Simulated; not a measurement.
MgO: the effect of functional

The system is MgO.

```
Mg O
1.0
     2.95748    0.00000    0.00000
    -1.47874    2.56125    0.00000
     0.00000    0.00000    2.69743
Mg O
1 1
Cartesian
  0.0000 0.0000 0.0000
  0.0000 1.7075 1.3487
```

Measurements of this composition are mostly on another form, of space group No. 225.

The cell isn't the ideal one: volume scaled by 1.02.

Alike in all runs:

| Item | Value |
| --- | --- |
| Program | unnamed code |
| Task | single point |
| Potentials or basis | all-electron LAPW, scalar-relativistic |
| Basis error allowed | 0.001 eV/atom |
| k mesh | 10 × 10 × 10 |
| Occupations | fermi-dirac, width 0.05 eV |
| Spin | no spin polarisation |

| functional | cutoff | gap on the mesh (eV) | pressure (GPa) |
| --- | --- | --- | --- |
| LDA | 291 eV (chosen from the basis error) | 2.81 | -11.5 |
| PBEsol | 290 eV (chosen from the basis error) | ? | ? |
| r2SCAN | 291 eV (chosen from the basis error) | 3.64 | -7.8 |

Q: What does the run with functional PBEsol give?

A: gap on the mesh 2.79 eV; pressure -6.3 GPa.

A k mesh can miss the band edges.

Runs at the PBE level aren't shown here.

Wall-clock times with 2 atoms in the input: LDA single point, 7.5 s; PBEsol single point, 8.4 s; r2SCAN single point, 9.5 s. They ran on one thread of Intel Xeon Platinum 8488C (Sapphire Rapids). The times give a sense of scale, and aren't a controlled comparison. The hosts were shared with other jobs. The program was a development build.
